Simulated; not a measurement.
# As2O3 with an O vacancy, one structure, two calculations

Cell: a cell of As2O3 (space group Fd-3m) built from a COD entry, with the ions relaxed around the defect (PBE).

```
CELL_PARAMETERS angstrom
0.00000 5.53672 5.53672
5.53672 0.00000 5.53672
5.53672 5.53672 0.00000
ATOMIC_POSITIONS crystal
As 0.40394 0.39032 0.39032
As 0.42926 0.85997 0.85997
As 0.39753 0.39477 0.81017
As 0.85589 0.47593 0.81230
As 0.81541 0.39032 0.39032
As 0.85080 0.85997 0.85997
As 0.39753 0.81017 0.39477
As 0.85589 0.81230 0.47593
O 0.32253 0.67263 0.32413
O 0.56738 0.93262 0.93262
O 0.68071 0.32413 0.67263
O 0.57016 0.92503 0.57937
O 0.32253 0.32413 0.67263
O 0.92543 0.57937 0.92503
O 0.68071 0.67263 0.32413
O 0.32356 0.67644 0.67644
O 0.57016 0.57937 0.92503
O 0.68256 0.31744 0.31744
O 0.92543 0.92503 0.57937
```

Sites (sets of like atoms) are named by element and the number of their first atom in this list.

First run. All values are calculated (DFT, PBE, plane waves and PAW, scalar-relativistic, collinear spin, 420 eV cutoff, Γ-centred 3×3×3 k-points, Fermi–Dirac smearing 0.01 eV), not measured. Start moments as typed (μB): 0 0 0 0.5 0 0 0 0.5 0 0 0 0 0 0 0 0 0 0 0 by atom.

```tsv
site	atom	V_zz (10²¹ V/m²)	η
As1	1	-26.0	0.09
As2	2	-27.3	0.08
As3	3	-25.9	0.03
As4	4	-30.2	0.55
O9	9	11.52	0.75
O10	10	11.70	0.73
O12	12	11.47	0.88
O16	16	11.59	0.85
O18	18	12.18	0.79
```

Second run. The same atoms and settings, except that the functional is r2SCAN and the cutoff is 500 eV.

(1) Given the first result, estimate the second.

Results:

(1) 

```csv
site,atom,V_zz,η,change of V_zz
As1,1,-27.8,0.09,-1.88
As2,2,-29.1,0.07,-1.81
As3,3,-27.8,0.02,-1.89
As4,4,-31.6,0.55,-1.44
O9,9,12.08,0.74,+0.56
O10,10,12.30,0.71,+0.60
O12,12,12.02,0.87,+0.55
O16,16,12.12,0.83,+0.53
O18,18,12.69,0.78,+0.51
```

The largest change of V_zz is on As3, from -25.9 to -27.8. In per cent, |V_zz| changes by +5 to +7 on As, +4 to +5 on O (all sites that start above 0.5).

The defect repeats with the cell of 19 atoms, so it feels its images: sites between two images don't show the values beside a lone defect, and zeros or small values of η there can come from the images' arrangement. As and O carry a gradient in the pure host already, so the values there aren't the defect's effect alone. The start moments die out, and the run ends without spin.
For the second run: The program didn't check the stability of this electronic state in full, so a lower one may lie near.

Cost: of two timed runs behind this (inputs of 19 atoms), the shorter took 4.4 min of wall time and the longer 5.6 min, on one thread of Intel Xeon Platinum 8259CL (Skylake/Cascade Lake). Launch command: `dft run input.yaml --threads 1 --pin off --max-ram 3072MiB --backend cpu --events-out ev --progress --plain --runs-dir out`. The machines were shared, and the program was a development build.
